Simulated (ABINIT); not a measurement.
Crystal: InP.

```
CELL_PARAMETERS angstrom
4.16811 0.00000 0.00000
-2.08406 3.60969 0.00000
0.00000 0.00000 6.83999
ATOMIC_POSITIONS crystal
In 0.33333 0.66667 0.00020
In 0.66667 0.33333 0.50020
P 0.33333 0.66667 0.37480
P 0.66667 0.33333 0.87480
```

Measurements of this composition are mostly on another form, of space group No. 216.

Base run:

| Item | Value |
| --- | --- |
| Program | ABINIT 10.8.3 (patched build) |
| Functional | BP86 |
| Potentials or basis | JTH PAW PBE v2.0 |
| Cutoff | 599 eV |
| k mesh | 7 × 7 × 4 |
| Occupations | fermi-dirac, width 0.05 eV |
| Spin | no spin polarisation |

Its results: band gap on the k mesh 0.55 eV, direct; pressure 2.1 GPa; largest force 0.003 eV/Å.

The run is repeated on the same cell with these changes: functional from BP86 to PBEsol; k mesh from 7 × 7 × 4 to 4 × 4 × 2. What comes out?

Band gap on the k mesh 0.54 eV, direct; pressure -0.9 GPa; largest force 0.018 eV/Å.

Several settings changed at once, so the effect can't be laid on one alone.

Caveats: some runs use coarse meshes; the PAW data sets were made with another functional, which shifts forces and pressure a little; spin-orbit coupling is left out, which moves the levels of the heavy elements.

Wall-clock times with 4 atoms in the input: PBEsol single point, 33 s; BP86 band structure, 3.3 min. They ran on one thread of Arm Neoverse V1. Launch command: `abinit run.abi > log 2>&1`. This isn't a like-for-like benchmark. The hosts were shared with other jobs, which can slow a run.
